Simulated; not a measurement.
Sc on a Ga site in AlGaP₂

Method: DFT PBE, scalar-relativistic, plane waves, PAW. Settings: 420 eV cutoff, 3×3×3 k-mesh, Gaussian smearing of 0.01 eV, collinear spin in charge +1, -1 alone.

Host crystal, relaxed:

```yaml
crystal:
  lattice:
    - [3.89608, 0.00000, 0.00000]
    - [0.00000, 3.89608, 0.00000]
    - [0.00000, 0.00000, 5.50200]
  atoms:
    - { symbol: Al, position: [0.50000, 0.50000, 0.50000] }
    - { symbol: Ga, position: [0.00000, 0.00000, 0.00000] }
    - { symbol: P, position: [0.00000, 0.50000, 0.25116] }
    - { symbol: P, position: [0.50000, 0.00000, 0.74884] }
```

Supercell of 8 atoms, rows in host cell vectors: 0 0 1; -1 -1 0; 1 -1 0. Atoms relax at the host's cell, keeping the symmetry that the supercell leaves at the site. The cell is small, so energies carry finite-size errors of tenths of an eV. The host's Kohn–Sham gap is 1.63 eV. Atoms are taken from and returned to the elements' standard states. Charged cells are corrected for image charges with the computed static dielectric tensor (mean 11.6) and aligned with the host's potential at far atoms (alignment terms reach 0.38 eV; the program doubts the alignment in some charges, where it is up to 0.38 eV). No band-filling term is added, and the Fermi level counts from the host's valence band top.

Defect: Sc on a Ga site at (0.000, 0.000, 0.000) of the host cell.

Question: What is the formation energy of the neutral defect?

Answer: -0.46 eV.

Question: Does the neutral defect carry a moment, and how do its surroundings relax?

Answer: The neutral run had no spin polarisation, so a moment wasn't tested. The nearest neighbours before are 4 P at 2.39 Å; after relaxation the atoms near the site are 4 P at 2.48 Å; the largest move is 0.10 Å.

Question: Charges +1, 0, -1 were computed. Which is stable where in the gap?

Answer: Among the charges computed the stable one is 0 at the valence band top and stays so across the gap. In charge +1, -1 the extra carrier would gain by moving to a band edge of the host, so it isn't bound in the gap. In charge +1, -1 the cell has partly filled bands: a level of the defect may be part filled, the carrier may sit in the host's bands, or levels may cross between the k points, so transitions that involve it are doubtful. Levels between neighbouring charges: (+1/0) -0.77 eV, (0/-1) 1.85 eV.

Cost: 4 runs of about 1.1 core-minutes in all, on Arm Neoverse V2 (shared hosts).